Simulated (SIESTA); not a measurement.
# TiS under changes of volume

One of the cells (15.167 Å³/atom); the others are scaled copies at fixed shape and fractional positions:

```
Ti S
1.0
     3.28881    0.00000    0.00000
    -1.64440    2.84819    0.00000
     0.00000    0.00000    3.23837
Ti S
1 1
Direct
  0.66667 0.33333 0.00000
  0.00000 0.00000 0.50000
```

The cell comes from a database or a generator and needn't be the stable form of this composition.

```yaml
Program: SIESTA 5.4.2
Functional: PBE
Potentials_or_basis: PseudoDojo 0.4 standard (PBE files)
Basis: DZP (energy shift 0.002 Ry)
Grid_cutoff: 800 Ry
Energy_shift: 0.002 Ry
k_mesh: 9 × 9 × 8
Occupations: fermi-dirac, width 0.05 eV
Spin: no spin polarisation
```

```tsv
volume (Å³/atom)	energy over the lowest point (meV/atom)	pressure (GPa)
13.978	37.72	12.1
14.275	?	?
14.572	6.70	4.9
15.167	0.00	-1.0
15.465	4.27	-3.5
15.762	12.95	-5.8
```

Task: What does the run at 14.275 Å³/atom give?

Result: Energy over the lowest point 18.81 meV/atom; pressure 8.3 GPa.

Worked out: A Birch-Murnaghan fit of order 3 (a polynomial in V^(-2/3)) to the other rows has its minimum at 15.05 Å³/atom with B0 = V·E''(V) = 139 GPa and B' = 4.4 at fixed shape and positions, which overstates the stiffness. It gives 18.84 meV/atom at 14.275 Å³/atom, against the run's 18.81, and -dE/dV = 8.3 GPa, against 8.3.

Energies are extrapolated to zero smearing.

Caveats: semicore shells carry a single zeta, which can move pressures by several GPa and volumes by a few percent; the basis of atomic orbitals isn't converged, which shifts pressures, moduli and gaps.

Timing: 6 timed runs behind this (PBE single point; inputs of 2 atoms) took 59 to 64 s of wall time each (median 62 s), on one thread of Arm Neoverse V1. Launch command of the longest: `siesta TiS.fdf > TiS.out 2>&1`. The hosts were shared with other jobs, which can slow a run.
